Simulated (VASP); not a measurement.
# TiSe₂: restarted molecular dynamics, 2 variants

TiSe₂, P-3m1 (no. 164), 18 atoms in the cell. PBE, molecular dynamics; PAW potentials Se, Ti (PBE set).

| Restart from | Temperature at the end (K) | The same without a restart (K) | Potential energy at the end (eV/atom) | The same without a restart (eV/atom) | Electronic steps in the first step after the restart | Time (s) |
|---|---|---|---|---|---|---|
| CONTCAR with velocities, WAVECAR read | 564.0 | 564.0 | -5.93968 | -5.93969 | 6 | 626 |
| CONTCAR with velocities, no WAVECAR | 564.0 | 564.0 | -5.93968 | -5.93969 | 20 | 637 |

Limits: 180 fs of 18 atoms are too short for converged averages.

## Input of the first row

INCAR.step1:
```
SYSTEM = TiSe2
GGA = PE
PREC = Normal
ENCUT = 210
EDIFF = 1E-6
NELMIN = 4
NELM = 60
ALGO = Normal
LREAL = Auto
LASPH = .True.
ISMEAR = 0
SIGMA = 0.05
ISYM = 0
LWAVE = .True.
LCHARG = .False.
IBRION = 0
NSW = 30
POTIM = 3.0
TEBEG = 600
ISIF = 2
RANDOM_SEED = 565019 0 0
MDALGO = 4
NHC_NCHAINS = 3
NHC_PERIOD = 30
KPAR = 2
```

INCAR.step2, as INCAR.step1 but for:
```
- LWAVE = .True.
+ LWAVE = .False.
```

KPOINTS:
```
k-points
0
Monkhorst-Pack
  1 2 2
```

POSCAR.step1:
```
TiSe2
1.0
   10.6080000000      0.0000000000      0.0000000000
    0.0000000000      6.1245316556      0.0000000000
    0.0000000000      0.0000000000      6.0040000000
Se Ti
12 6
Direct
    0.1666666667      0.1666666666      0.7448000000
    0.5000000000      0.1666666666      0.7448000000
    0.8333333333      0.1666666666      0.7448000000
    0.0000000000      0.6666666667      0.7448000000
    0.3333333334      0.6666666667      0.7448000000
    0.6666666667      0.6666666667      0.7448000000
    0.0000000000      0.3333333334      0.2552000000
    0.3333333333      0.3333333334      0.2552000000
    0.6666666667      0.3333333334      0.2552000000
    0.1666666666      0.8333333334      0.2552000000
    0.5000000000      0.8333333334      0.2552000000
    0.8333333333      0.8333333334      0.2552000000
    0.0000000000      0.0000000000      0.0000000000
    0.3333333333      0.0000000000      0.0000000000
    0.6666666667      0.0000000000      0.0000000000
    0.1666666667      0.5000000000      0.0000000000
    0.5000000000      0.5000000000      0.0000000000
    0.8333333333      0.5000000000      0.0000000000
```

Commands (each step's output is kept before the next begins):
```
cat potpaw_PBE.64/Se/POTCAR potpaw_PBE.64/Ti/POTCAR > POTCAR
cp INCAR.step1 INCAR
cp POSCAR.step1 POSCAR
mpirun -np 2 vasp_std > vasp.out
cp CONTCAR POSCAR
cp INCAR.step2 INCAR
mpirun -np 2 vasp_std > vasp.out
```

Changes of the last row against the first:
```
(step 1)
- LWAVE = True
+ LWAVE = False
```

VASP 6.6.1 took 626 s on 2 cores (Intel Xeon Platinum 8259CL @ 2.50GHz (Skylake/Cascade Lake)), a shared host.
